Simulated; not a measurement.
Input and command of a plane-wave DFT calculation:

```yaml
crystal:
  lattice:
    - [3.8486294012, 0.0, 0.0]
    - [0.0, 3.8486294012, 0.0]
    - [0.0, 0.0, 3.8486294012]
  atoms:
    - { symbol: In, position: [0.0, 0.0, 0.0] }
    - { symbol: Co, position: [0.5, 0.5, 0.0], spin: 1.01 }
    - { symbol: Co, position: [0.5, 0.0, 0.5], spin: 1.01 }
    - { symbol: Co, position: [0.0, 0.5, 0.5], spin: 1.01 }
    - { symbol: "N", position: [0.5, 0.5, 0.5], spin: 0.12 }
basis:
  ecutwfc: 420
kpoints:
  mp_grid: { grid: [10, 10, 10] }
hamiltonian:
  xc: pbe
  dispersion: d3bj
scf:
  occupations: { method: gaussian, width: 0.1 }
output:
  forces: true
  stress: true
  eigenvalues: true
  populations: true
magnetization:
  spin_polarized: true
relax:
  adjacent_minimum: "off"
  f_tol: 0.005
  max_steps: 50
  cell: { stress_tol: 0.05 }
```

```bash
dft run input.yaml --threads 1 --pin off --max-ram 2560MiB --backend cpu --events-out ev --progress --plain --runs-dir out
```

Processor: Intel(R) Xeon(R) 6975P-C (Granite Rapids), 1 thread, on a host shared with other jobs.

**Question.** How long does it run, and how much memory does it take?

**Answer.** About 94 s on 1 thread of Intel(R) Xeon(R) 6975P-C (Granite Rapids) (shared host), peak memory 0.59 GiB. It solves 44 bands at 56 k points (the mesh reduced by the symmetry that the task leaves, which can be less than the crystal's) with about 1045 plane waves (on the last cell), in 67 SCF iterations over 7 ionic steps.
